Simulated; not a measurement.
**BAs (F-43m), a vibration from a frozen displacement**

Theory: DFT r2SCAN, scalar-relativistic, plane waves, PAW. Settings: plane waves to 500 eV, k-mesh 10×10×10 (Γ-centred), Gaussian smearing 0.05 eV. No spin polarisation. Energies are free energies at this smearing, counted from the undisturbed cell; pressure is positive in compression.

Reference structure (as given, not relaxed at this level; it stands at 0.6 GPa):

```yaml
crystal:
  lattice:
    - [0.00000, 2.38850, 2.38850]
    - [2.38850, 0.00000, 2.38850]
    - [2.38850, 2.38850, 0.00000]
  atoms:
    - { symbol: B, position: [0.00000, 0.00000, 0.00000] }
    - { symbol: As, position: [0.75000, 0.75000, 0.75000] }
```

Every As atom is moved by x along the Cartesian unit vector (0.577, 0.577, 0.577); the cell and all other atoms stay fixed. The cell's volume is 27.25 Å³; the moved atoms weigh 74.922 u together and the others 10.810 u.

```
  x (Å)  ΔE (meV/cell) total force on the moved atoms along the move (eV/Å) pressure (GPa)
-0.2000         269.01                                                2.3350          2.5337
-0.1500         161.57                                                1.9415          1.7813
-0.1000          76.26                                                1.4376          1.1831
-0.0500          20.17                                                0.7844          0.7661
 0.0000           0.00                                                0.0000          0.6110
 0.0500          22.43                                               -0.9202          0.7920
 0.1000          94.39                                               -1.9829          1.3908
 0.1500         223.25                                               -3.1979          2.4980
 0.1750         311.47                                               -3.8666          3.2733
 0.2000         416.94                                               -4.5780          4.2138
```

Task: What frequency belongs to this motion?

Result: The force constant is k = −dF/dx = 17.047 eV/Å², from the parabola through x = -0.0500, 0 and 0.0500. In every cell the moved atoms swing against the rest, so the mass is μ = m₁m₂/(m₁ + m₂) = 9.447 u, and ν̃ = 521.5 cm⁻¹ × √(|k|/μ) = 700 cm⁻¹. To first order in x, and within 1 %, the force on every atom lies along the move and, within each of the two groups, in proportion to the atom's mass, so this is itself a mode at the zone centre of this cell, taken without macroscopic field (the transverse frequency in a polar insulator).

Task: How far does the harmonic law reach?

Result: At x = -0.200 Å, kx²/2 = 340.94 meV against the computed 269.01 meV (-21.1 %): the well softens in this direction at large amplitude.

The gap closes along the scan, which can put kinks into the curve.

Cost: 10 of the runs behind this (r2SCAN single point; inputs of 2 atoms) took 14 to 20 s of wall time each (median 16 s), on one thread of Intel Xeon at 2.5 GHz (Skylake/Cascade Lake). Launch command: `dft run input.yaml --threads 1 --pin off --max-ram 2560MiB --backend cpu --events-out ev --progress --plain --runs-dir out`. The hosts were shared, and the program was a development build.
